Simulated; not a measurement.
Level of theory: DFT PBE, scalar-relativistic, plane waves, PAW. Settings: cutoff 420 eV, Γ-centred meshes spaced at most about 0.3 Å⁻¹, and about 0.25 Å⁻¹ or finer for metals (2π included), Gaussian smearing. No spin polarisation.

Temperature and zero-point effects are left out.

Compare these two cells of Te2Pd3, each relaxed at this level.

A.

```xyz
5
Lattice="4.1034 0.0000 0.0000 0.0000 4.1034 0.0000 0.0000 0.0000 6.4124" Properties=species:S:1:pos:R:3 pbc="T T T"
Te    0.0000    0.0000    4.5907
Te    2.0517    2.0517    1.8488
Pd    2.0517    0.0000    6.2911
Pd    0.0000    2.0517    6.2911
Pd    0.0000    0.0000    1.9470
```

B.

```xyz
5
Lattice="4.4306 0.0000 0.0000 -2.2153 3.8370 0.0000 0.0000 0.0000 6.2643" Properties=species:S:1:pos:R:3 pbc="T T T"
Te    0.0000    2.5580    1.3545
Te    2.2153    1.2790    4.9098
Pd    0.0000    0.0000    0.0000
Pd    0.0000    2.5580    4.0008
Pd    2.2153    1.2790    2.2635
```

Problem. Which would you expect to be lower, and how large is the difference?

Solution. A is lower, by 98 meV/atom. A has space group P4mm (No. 99), 21.6 Å³/atom and no gap on its mesh; B has the La2O3 (A sesquioxide) type, space group P-3m1 (No. 164), 21.3 Å³/atom and no gap. Counting Te atoms around Pd (those within 1.25 times the shortest such distance or 1.15 times the sum of covalent radii, 1.27 where that leaves under three; a plus sign parts nearer from farther groups; a slash parts the counts of unlike sites), A has Pd 4/1+4 and B has Pd 4/6. Both come from invented guesses. The lowest form computed isn't among them: it has space group Cmcm (No. 63), 20.2 Å³/atom, is reached from a Materials Project cell and lies 34 meV/atom below the best shown.

Spin–orbit coupling, which can matter for Te, is left out. Cells relaxed within their symmetry can be saddle points. Some structure types and database cells were kept out of the candidates from the start, so a known form may be missing.
